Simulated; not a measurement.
# Calculated ³⁹K NMR of the central transition for K3B6BrO10

Cell: a measured structure from the Crystallography Open Database (COD) whose atoms were relaxed with PBE, the cell held.

Space group R3m:H (No. 160); a = 10.1252, c = 8.8687 Å, γ = 120.00°.

```
site  Wyckoff  site symmetry       x       y       z
   K       9b             .m  0.8466  0.6933  0.2154
  B4       9b             .m  0.0872  0.1745  0.5457
  B7       9b             .m  0.3007  0.1503  0.6608
  Br       3a             3m  0.0000  0.0000  0.9990
 O11       3a             3m  0.0000  0.0000  0.5538
 O12       9b             .m  0.1105  0.8895  0.3880
 O15      18c              1  0.2338  0.2349  0.6245
```

One atom of each set is listed; the run and its k-mesh use a cell of 20 atoms with edges of 6.55, 6.55, 6.55 Å.

Method: Kohn–Sham DFT, PBE, plane waves and PAW, scalar-relativistic, 420 eV cutoff, Γ-centred 3×3×3 k-points, Fermi–Dirac smearing 0.02 eV.

³⁹K has I = 3/2 and Q = 60.30 mb (Pyykkö 2018); at 21.1 T its Larmor frequency is ν₀ = 42.0 MHz. Only the quadrupole interaction is simulated: positions count from each site's isotropic chemical shift, and J coupling is left out, as are shift anisotropy and dipolar coupling, which fast spinning averages.

Task: Simulate the second-order pattern (fast magic-angle spinning, Gaussian broadening 0.3 kHz) of site K (6 O at 2.78–2.85 Å, 2 Br at 3.30–3.32 Å; also 2 B at 3.14 Å).

Result: The calculation gives C_Q = 2.19 MHz and η = 0.30, so ν_Q = 1.09 MHz and the centre of gravity lies at -70.0 ppm (-2.94 kHz).

(offset (kHz), height): (-7.568, 0), (-7.327, 2), (-7.085, 7), (-6.844, 8), (-6.602, 8), (-6.361, 9), (-6.119, 9), (-5.878, 9), (-5.636, 10), (-5.395, 12), (-5.153, 27), (-4.912, 41), (-4.670, 47), (-4.429, 59), (-4.187, 86), (-3.946, 89), (-3.704, 71), (-3.462, 64), (-3.221, 61), (-2.979, 61), (-2.738, 62), (-2.496, 64), (-2.255, 70), (-2.013, 82), (-1.772, 100), (-1.530, 88), (-1.289, 70), (-1.047, 61), (-0.806, 55), (-0.564, 36), (-0.323, 6), (-0.081, 0)

Timing: the run behind this (20 atoms in its input) took 29 s on one thread of Intel Xeon 6975P-C (Granite Rapids). The command was `dft run input.yaml --threads 1 --pin off --max-ram 3072MiB --backend cpu --events-out ev --progress --plain --runs-dir out`. The host was shared with other jobs. The program was a development build.
